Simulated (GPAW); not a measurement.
# AlAs (F-43m) in GPAW: notebook, part 2 of 2

GPAW 26.7.0.

**5. Equation of state, revPBE**

Contents of run.py:

```python
from ase.eos import EquationOfState
from ase.io import Trajectory, read
from ase.units import GPa
from gpaw import GPAW, PW

atoms = read('POSCAR')

traj = Trajectory('eos.traj', 'w')
volumes, energies = [], []
for x in [0.94, 0.96, 0.98, 1.0, 1.02, 1.04, 1.06]:
    a = atoms.copy()
    a.set_cell(atoms.cell * x**(1 / 3), scale_atoms=True)
    calc = GPAW(mode=PW(600),
                xc='revPBE',
                kpts={'size': (8, 8, 8), 'gamma': True},
                occupations={'name': 'fermi-dirac', 'width': 0.05},
                nbands=11,
                convergence={'density': 1e-05, 'energy': 1e-05},
                maxiter=150,
                txt=f'eos-{x:.2f}.txt')
    a.calc = calc
    energies.append(a.get_potential_energy(force_consistent=True))
    volumes.append(a.get_volume())
    p = -a.get_stress()[:3].mean() / GPa
    calc.write(f'eos-{x:.2f}.gpw')
    traj.write(a)
    print(f'{x:.2f} {volumes[-1]:10.4f} A^3 {energies[-1]:14.6f} eV {p:9.3f} GPa', flush=True)

v0, e0, B = EquationOfState(volumes, energies, eos='birchmurnaghan').fit()
print(f'V0 = {v0:.4f} A^3, E0 = {e0:.6f} eV, B0 = {B / GPa:.2f} GPa')
```

Contents of POSCAR:

```
AlAs
1.0
    0.0000000000      2.8304000000      2.8304000000
    2.8304000000      0.0000000000      2.8304000000
    2.8304000000      2.8304000000      0.0000000000
As Al
1 1
Direct
    0.7500000000      0.7500000000      0.7500000000
    0.0000000000      0.0000000000      0.0000000000
```

Potentials or basis: the program's PAW data sets (release 1.2.1) made for this functional, pw.

On the command line:

```sh
$ OMP_NUM_THREADS=1 python run.py
```

The program printed:

```text
__  _  _
 | _ |_)|_||  |
 |__||  | ||/\| - 26.7.0

Input parameters:
  mode=PW(ecut=600.0),
  convergence={'density': 1e-05, 'energy': 1e-05},
  kpts=MonkhorstPack(size=(8, 8, 8), gamma=True),
  maxiter=150,
  nbands=11,
  occupations=Occupations(name='fermi-dirac', width=0.05),
  xc=XC(name='revPBE')

Diagonalizing LCAO Hamiltonian
Converting LCAO to pw mode

                    As

       Al

Atoms  # Å, Bohr magnetons
|   | symbol |        x |        y |        z |    initial magnetic moments |
|---|--------|----------|----------|----------|-----------------------------|
| 0 |     As | 4.158931 | 4.158931 | 4.158931 | ( 0.0000,  0.0000,  0.0000) |
| 1 |     Al | 0.000000 | 0.000000 | 0.000000 | ( 0.0000,  0.0000,  0.0000) |

Unit cell  # Å
| periodic |        x |        y |        z |  lengths |    angles |
|----------|----------|----------|----------|----------|-----------|
|      yes | 0.000000 | 2.772621 | 2.772621 | 3.921078 | 60.000000 |
|      yes | 2.772621 | 0.000000 | 2.772621 | 3.921078 | 60.000000 |
|      yes | 2.772621 | 2.772621 | 0.000000 | 3.921078 | 60.000000 |

Number of symmetries: 24
Symmetry operations  # r_c * U_cc + t_c -> r_c
|    | kind |            matrix            |
|----|------|------------------------------|
|  0 |  E   |  1, 0, 0,  0, 1, 0,  0, 0, 1 |
|  1 |  σ   |  1, 0, 0,  0, 0, 1,  0, 1, 0 |
|  2 |  σ   |  1, 0,-1,  0, 1,-1,  0, 0,-1 |
|  3 |  C3  |  1, 0,-1,  0, 0,-1,  0, 1,-1 |
|  4 |  C3  |  1,-1, 0,  0,-1, 1,  0,-1, 0 |
[... 140 lines left out ...]

xc functional:
  name: revPBE with 2 nearest neighbor stencil

convergence criteria:
- Maximum integral of absolute [dens]ity change: 1e-05 electrons / valence electron
- Maximum [total energy] change in last 3 cyles: 1e-05 eV / valence electron
- Maximum integral of absolute [eigenst]ate change: 4e-08 eV^2 / valence electron
maximum number of iterations: 150

SCF iterations
|iter     | |      energy | eigst |  dens |
|---------|-|-------------|-------|-------|
|iter:   1| |   -8.811234 | -0.43 |       |
|iter:   2| |   -8.789747 | -2.66 | -0.83 |
|iter:   3| |   -8.704814 | -1.98 | -0.86 |
|iter:   4| |   -8.708053 | -3.31 | -1.46 |
|iter:   5| |   -8.708529 | -4.45 | -2.00 |
|iter:   6| |   -8.708544 | -6.06 | -2.79 |
|iter:   7| |   -8.708545c| -7.63c| -3.74 |
|iter:   8| |   -8.708545c| -8.50c| -4.18 |
|iter:   9| |   -8.708545c| -9.35c| -5.41c|

Converged in 9 steps
Energy contributions relative to reference atoms: (reference = -68113.218379)

Energy contributions:
  Kinetic:          26.658114
  Coulomb:         -23.126034
  Zero:             -0.024418
  External:          0.000000
  Xc:              -12.216207
  Entropy:          -0.000000
  Spinorbit:         0.000000
  ----------------------------
  Free energy:      -8.708545
  Extrapolated:     -8.708545

dipole moment: (-6.078454, -6.078454, -6.078454)  # |e|*Ang

Fermi level: 5.634
Eigenvalues  # (at kpt = [0.000, 0.000, 0.000])
| band index |      eig [eV] | occ [0-2] |
|------------|---------------|-----------|
|          0 |        -7.253 |     2.000 |
|          1 |         4.946 |     2.000 |
|          2 |         4.946 |     2.000 |
|          3 |         4.946 |     2.000 |
|          4 |         7.606 |     0.000 |
|          5 |         9.365 |     0.000 |
|          6 |         9.365 |     0.000 |
|          7 |         9.365 |     0.000 |
|          8 |        14.094 |     0.000 |
|          9 |        14.094 |     0.000 |
|         10 |        14.357 |     0.000 |

Gap: 1.363 eV
Transition (v -> c):
  (s=0, k=0, n=3, [0.00, 0.00, 0.00]) -> (s=0, k=24, n=4, [0.50, 0.50, 0.00])
Direct/indirect transitions are different
Direct gap: 2.660 eV
Transition at: (s=0, k=0, n=3, [0.00, 0.00, 0.00])

Stress tensor  # eV/Ang^3
|         x |         y |         z |
|-----------|-----------|-----------|
| -0.061547 |  0.000000 |  0.000000 |
|  0.000000 | -0.061547 |  0.000000 |
|  0.000000 |  0.000000 | -0.061547 |

# Writing to eos-0.94.gpw (mode='')
```

stdout:

```text
0.94    42.6286 A^3      -8.708545 eV     9.861 GPa
0.96    43.5356 A^3      -8.758333 eV     7.752 GPa
0.98    44.4426 A^3      -8.796762 eV     5.846 GPa
1.00    45.3496 A^3      -8.824933 eV     4.123 GPa
1.02    46.2566 A^3      -8.843819 eV     2.566 GPa
1.04    47.1636 A^3      -8.854321 eV     1.158 GPa
1.06    48.0706 A^3      -8.857234 eV    -0.115 GPa
V0 = 47.9864 A^3, E0 = -8.857263 eV, B0 = 64.79 GPa
```

eos-1.00.txt:

```text
SCF iterations
|iter     | |      energy | eigst |  dens |
|---------|-|-------------|-------|-------|
|iter:   1| |   -8.922381 | -0.45 |       |
|iter:   2| |   -8.901642 | -2.65 | -0.83 |
|iter:   3| |   -8.821795 | -2.04 | -0.86 |
|iter:   4| |   -8.824552 | -3.42 | -1.46 |
|iter:   5| |   -8.824912 | -4.48 | -2.01 |
[... 40 lines left out ...]
  (s=0, k=0, n=3, [0.00, 0.00, 0.00]) -> (s=0, k=24, n=4, [0.50, 0.50, 0.00])
Direct/indirect transitions are different
Direct gap: 2.160 eV
Transition at: (s=0, k=0, n=3, [0.00, 0.00, 0.00])

Stress tensor  # eV/Ang^3
|         x |         y |         z |
|-----------|-----------|-----------|
| -0.025735 |  0.000000 |  0.000000 |
|  0.000000 | -0.025735 |  0.000000 |
|  0.000000 |  0.000000 | -0.025735 |

# Writing to eos-1.00.gpw (mode='')
```

Results:

```
Equilibrium volume : 23.99 Å³/atom (rough: see the caveat)
Bulk modulus       : 65 GPa (rough)
```

Energy against volume, from the lowest point:
| volume (Å³/atom) | energy (meV/atom) |
| --- | --- |
| 21.314 | 74.34 |
| 21.768 | 49.45 |
| 22.221 | 30.24 |
| 22.675 | 16.15 |
| 23.128 | 6.71 |
| 23.582 | 1.46 |
| 24.035 | 0.00 |

Caveat: the minimum lies near or beyond the end of the volumes run.

**6. Overview**

| task | level | potentials or basis | spin | band path | band points | spin axis theta (degrees) | spin axis phi (degrees) | V0 of scaled cells (Å³/atom) | B0 (GPa) |
| --- | --- | --- | --- | --- | --- | --- | --- | --- | --- |
| band structure | SCAN | GPAW PAW data sets (gpaw-data 1.2.1), pw | SOC, no magnetisation | GXWKGLUWLK,UX | 60 | 90 | 0 | - | - |
| equation of state | AM05 | PAW data sets generated in the run's folder for this functional, pw | off | - | - | - | - | 23.03 | 71 |
| equation of state | RPBE+D3 | the program's PAW data sets (release 1.2.1) made for this functional, pw | off | - | - | - | - | 23.25 | 71 |
| equation of state | revPBE | the program's PAW data sets (release 1.2.1) made for this functional, pw | off | - | - | - | - | - | - |

Alike in all rows: cell as given; k mesh 8 × 8 × 8; cutoff (eV) 600; smearing fermi-dirac 0.05 eV.

Caveats: spin-orbit coupling was added after a scalar SCF, so levels and gaps hold it while energy, forces, pressure and moments don't (some runs); this program's spin-orbit splittings come out too wide for heavy elements (some runs); the PAW data sets were made with another functional, which shifts forces and pressure a little (some runs); the minimum lies near or beyond the end of the volumes run (some runs).

Total energies depend on the potentials used, so only differences within one code and one set of settings carry meaning.
